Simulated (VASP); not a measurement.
Crystal: GaAs.

```xyz
4
Lattice="3.9936 0.0000 0.0000 -1.9968 3.4586 0.0000 0.0000 0.0000 6.5861" Properties=species:S:1:pos:R:3 pbc="T T T"
As    1.9968    1.1529    5.7564
As    0.0000    2.3057    2.4633
Ga    1.9968    1.1529    3.2929
Ga    0.0000    2.3057    6.5860
```

Measurements of this composition are mostly on another form, of space group No. 216.

```yaml
Program: VASP 6.6.1
Task: relaxation of cell and atoms
Functional: optPBE-vdW
Potentials_or_basis: VASP PAW PBE potentials, release 64 (As, Ga_d)
Cutoff: 600 eV
k_mesh: 8 × 8 × 4
Occupations: fermi-dirac, width 0.05 eV
Spin: no spin polarisation
```

At the start: pressure 3.7 GPa; volume 22.74 Å³/atom.

Task: How do energy, volume and symmetry change on relaxing?

Result: Over 3 steps the energy falls by 14.8 meV/atom and the volume is 24.08 Å³/atom (+5.9 %); space group P6_3mc (No. 186, to 0.05 Å).

Step by step:
| step | energy change (eV) | largest force (eV/Å) | pressure (GPa) | volume (Å³) |
| --- | --- | --- | --- | --- |
| 1 | 0.0000 | 0.0276 | 3.73 | 90.97 |
| 2 | -0.0536 | 0.0103 | -0.99 | 98.12 |
| 3 | -0.0592 | 0.0011 | -0.01 | 96.33 |

Final structure:
```
As Ga
1.0
     4.07020    0.00000    0.00000
    -2.03510    3.52490    0.00000
     0.00000    0.00000    6.71417
As Ga
2 2
Direct
  0.66667 0.33333 0.87386
  0.33333 0.66667 0.37386
  0.66667 0.33333 0.50014
  0.33333 0.66667 0.00014
```

Caveat: the PAW data sets were made with another functional, which shifts forces and pressure a little.

Time and hardware: the optPBE-vdW cell relaxation behind this (4 atoms in its input) took 4.8 min (wall time) on one MPI rank of Intel Xeon Platinum 8559C (Emerald Rapids). Command: `mpirun -np 1 vasp_std > vasp.out`. The host was shared, so the time is rough.
